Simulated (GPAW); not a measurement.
C:

```xyz
8
Lattice="2.5221 0.0000 0.0000 -1.2611 2.1842 0.0000 0.0000 0.0000 8.2371" Properties=species:S:1:pos:R:3 pbc="T T T"
C     1.2611    0.7281    6.9501
C     0.0000    1.4561    2.8315
C     1.2611    0.7281    5.4056
C     0.0000    1.4561    1.2870
C     0.0000    0.0000    7.4649
C     0.0000    0.0000    3.3463
C     0.0000    0.0000    4.8908
C     0.0000    0.0000    0.7722
```

This is a hexagonal form of diamond, not graphite.

| Property | Result |
| --- | --- |
| Program | GPAW 26.7.0 |
| Task | relaxation of cell and atoms |
| Functional | TASK |
| Potentials or basis | GPAW PAW data sets (gpaw-data 1.2.1) |
| Cutoff | 800 eV |
| Basis | pw |
| k mesh | 7 × 7 × 2 |
| Occupations | fermi-dirac, width 0.05 eV |
| Spin | no spin polarisation |

At the start: pressure 13.9 GPa; volume 5.67 Å³/atom.

**Question.** How do energy, volume and symmetry change on relaxing?

**Answer.** Over 7 steps the energy falls by 11.8 meV/atom and the volume is 5.86 Å³/atom (+3.2 %); space group P6_3/mmc (No. 194, to 0.05 Å).

The path:
```
step  energy change (eV)  largest force (eV/Å)  pressure (GPa)  volume (Å³)
   1              0.0000                0.3953           13.94        45.38
   2             -0.0224                0.0902           12.67        45.50
   3             -0.0471                0.2125            9.77        45.79
   4             -0.0698                0.3038            5.82        46.20
   5             -0.0890                0.2146            1.30        46.69
   6             -0.0938                0.0796           -0.14        46.85
   7             -0.0943                0.0085           -0.12        46.84
```

Final structure:
```
C
1.0
     2.54030    0.00000    0.00000
    -1.27015    2.19997    0.00000
     0.00000    0.00000    8.38180
C
8
Direct
  0.66667 0.33333 0.84458
  0.33333 0.66667 0.34458
  0.66667 0.33333 0.65542
  0.33333 0.66667 0.15542
  0.00000 0.00000 0.90711
  0.00000 0.00000 0.40711
  0.00000 0.00000 0.59289
  0.00000 0.00000 0.09289
```

Caveat: the k mesh is coarse; the real-space grid changes only in steps as the cell moves; the PAW data sets were made with another functional, which shifts forces and pressure a little.

Time and hardware: the TASK cell relaxation behind this (8 atoms in its input) took 13 min of wall time on one thread of Arm Neoverse V1. The host was shared with other jobs, which can slow a run.
